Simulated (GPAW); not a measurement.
Runs of GPAW 26.7.0 on InP. Symmetry: P6_3mc, No. 186, hexagonal system. Conventional cell: a = 4.168 Å, b = 4.168 Å, c = 6.840 Å, α = 90.00°, β = 90.00°, γ = 120.00°. In (site symmetry 3m) is surrounded by 4 P at 2.55 to 2.56 Å. P (site symmetry 3m) has 4 In at 2.55 to 2.56 Å as nearest neighbours. Measurements of this composition are mostly on another form, of space group No. 216.

```tsv
task	level	potentials or basis	spin	k mesh	cutoff (eV)	maxiter	band path	band points	spin axis theta (degrees)	spin axis phi (degrees)	other keys	mesh quality	gap on the mesh (eV)	pressure (GPa)	V0 of scaled cells (Å³/atom)	B0 (GPa)	largest force (eV/Å)
band structure	PW91	PAW data sets generated in the run's folder for this functional, pw	SOC, no magnetisation	5 × 5 × 3	600	150	GMKGALHA,LM,KH	100	0	0	-	not flagged	0.57	1.3	-	-	0.01
single point	PBE	GPAW PAW data sets (gpaw-data 1.2.1), pw	off	4 × 4 × 2	600	80	-	-	-	-	several, not listed	coarse	0.65	1.5	-	-	(b)
equation of state	C09-vdW	GPAW PAW data sets (gpaw-data 1.2.1), pw	off	5 × 5 × 3	600	150	-	-	-	-	-	not flagged	-	-	25.66	66	-
band structure	r2SCAN	GPAW PAW data sets (gpaw-data 1.2.1), pw	SOC, no magnetisation	5 × 5 × 3	600	150	GMKGALHA,LM,KH	80	0	0	-	not flagged	(c)	0.0	-	-	0.01
equation of state	PBE	PAW data sets generated in the run's folder for this functional, pw	off	5 × 5 × 3	600	150	-	-	-	-	-	not flagged	-	-	26.35	60	-
one-shot levels of the hybrid HSE06	LDA	the program's PAW data sets (release 1.2.1) made for this functional, pw	off	5 × 5 × 3	500	150	-	-	-	-	-	coarse	0.41	(a)	-	-	-
```

Alike in all rows: cell as given; smearing fermi-dirac 0.05 eV.

Q: Fill in the values left out.

A: (a) -3.3; (b) 0.02; (c) 1.05.

Caveats: some runs use coarse meshes; spin-orbit coupling was added after a scalar SCF, so levels and gaps hold it while energy, forces, pressure and moments don't (some runs); this program's spin-orbit splittings come out too wide for heavy elements (some runs); spin-orbit coupling is left out, which moves the levels of the heavy elements (some runs); the cell was scaled at fixed shape and fractional positions, which overstates the stiffness of a crystal with free parameters, most of all of layers and chains (some runs); the PAW data sets were made with another functional, which shifts forces and pressure a little (some runs); the cutoff is short for stress and forces, so pressures can be off by a GPa or more (some runs); energy and the plain gap are those of the semilocal run (some runs).

A k mesh can miss the band edges, and rows without SOC leave out spin-orbit coupling on In.

Run times: 6 timed runs behind this (inputs of 4 atoms) needed 9.9 s to 20 min of wall time each (median 95 s), on one thread of Intel Xeon 6975P-C (Granite Rapids). Of these: PBE single point, 9.9 s; PBE equation of state, 87 s; C09-vdW equation of state, 89 s; PW91 band structure, 1.7 min; r2SCAN band structure, 4 min. Each time covers all that its run computed. The hosts were shared with other jobs.
